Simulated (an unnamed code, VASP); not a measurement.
## Two plane-wave programs on HCl

```
CELL_PARAMETERS angstrom
0.00000 2.43896 3.44869
2.43896 0.00000 3.44869
2.43896 2.43896 0.00000
ATOMIC_POSITIONS crystal
H 0.00000 0.00000 0.00000
Cl 0.50000 0.50000 0.50000
```

Alike in both runs: task single point; functional PBE; dispersion D3(BJ); k mesh 16 × 16 × 16; occupations gaussian, width 0.15 eV; no spin polarisation.

|  | VASP | unnamed code |
| --- | --- | --- |
| version | VASP 6.6.1 | unnamed code |
| potentials or method | VASP PAW PBE potentials, release 64 (H, Cl) | scalar-relativistic, plane waves, PAW |
| plane-wave cutoff (eV) | 520 | 420 |
| valence electrons in the cell | 8 | 8 |

```tsv
	VASP	unnamed code	unnamed code less VASP
gap on the k mesh at the Fermi level (eV)	none	none	-
pressure (GPa)	-9.4	-9.3	+0.05
largest component of the traceless stress (GPa)	7.90	7.88	-0.017
```

A gap of «none» marks a metal or a gap that the smearing closes. With one functional, cell and mesh, what is left measures potentials, basis and numerics.

Caveats: pairwise dispersion overbinds metals, which lowers pressure and volume.

How long it took:

|  | VASP | unnamed code |
| --- | --- | --- |
| wall time | not given | 4.5 s |
| run on | 1 core | 1 thread |
| processor | Intel Xeon Platinum 8559C (Emerald Rapids) | not recorded |
| launch command | `mpirun -np 1 vasp_std > vasp.out` | `dft run input.yaml --threads 1 --pin off --max-ram 1228MiB --backend cpu --events-out ev --progress --plain --runs-dir out` |

Each time is that of a single run on a shared host, so it is rough. A run may also have computed things that aren't shown. The unnamed code was a development build. These times show the scale of the cost.
